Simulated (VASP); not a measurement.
ScRh3C:

```
Rh Sc C
1.0
     4.07473    0.00000    0.00000
     0.00000    4.07473    0.00000
     0.00000    0.00000    4.07473
Rh Sc C
3 1 1
Direct
  0.50000 0.50000 0.00000
  0.50000 0.00000 0.50000
  0.00000 0.50000 0.50000
  0.00000 0.00000 0.00000
  0.50000 0.50000 0.50000
```

The cell comes from a database or a generator and needn't be the stable form of this composition.

* Program: VASP 6.6.1
* Task: single point
* Functional: PBE
* Potentials or basis: VASP PAW PBE potentials, release 64 (Rh_pv, Sc_sv, C)
* Cutoff: 520 eV
* k mesh: 7 × 7 × 7
* Occupations: fermi-dirac, width 0.05 eV
* Spin: no spin polarisation

On this cell: pressure 3.0 GPa; largest force zero by symmetry; band gap on the k mesh none (metal or under the smearing width).

The same run follows on a disturbed copy (atoms moved at random, drawn with an rms of 0.05 Å):

```
Rh Sc C
1.0
     4.07473    0.00000    0.00000
     0.00000    4.07473    0.00000
     0.00000    0.00000    4.07473
Rh Sc C
3 1 1
Cartesian
  2.0673 2.0630 0.0208
  2.0596 -0.0123 2.0790
  0.0229 2.0706 2.0253
  0.0141 -0.0022 -0.0105
  2.0276 2.0258 2.0215
```

**Question.** What changes?

**Answer.** The energy (extrapolated to zero smearing) moves by +4.2 meV/atom; pressure 3.3 GPa; largest force 0.386 eV/Å; band gap on the k mesh none (metal or under the smearing width).

Forces on the atoms (eV/Å):
```
Rh  -0.026 -0.130 -0.363
Rh   0.026  0.279 -0.190
Rh  -0.254 -0.181  0.187
Sc   0.044  0.109  0.122
C    0.210 -0.078  0.244
```

Stress tensor (GPa, compression positive):
```
 3.31 -0.02 -0.01
-0.02  3.11 -0.10
-0.01 -0.10  3.34
```

Of two timed runs behind this (PBE single point; inputs of 5 atoms), the shorter took 52 s of wall time and the longer 8 min, on one MPI rank of Intel Xeon Platinum 8488C (Sapphire Rapids). Launch command: `mpirun -np 1 vasp_std > vasp.out`. The hosts were shared with other jobs, which can slow a run.
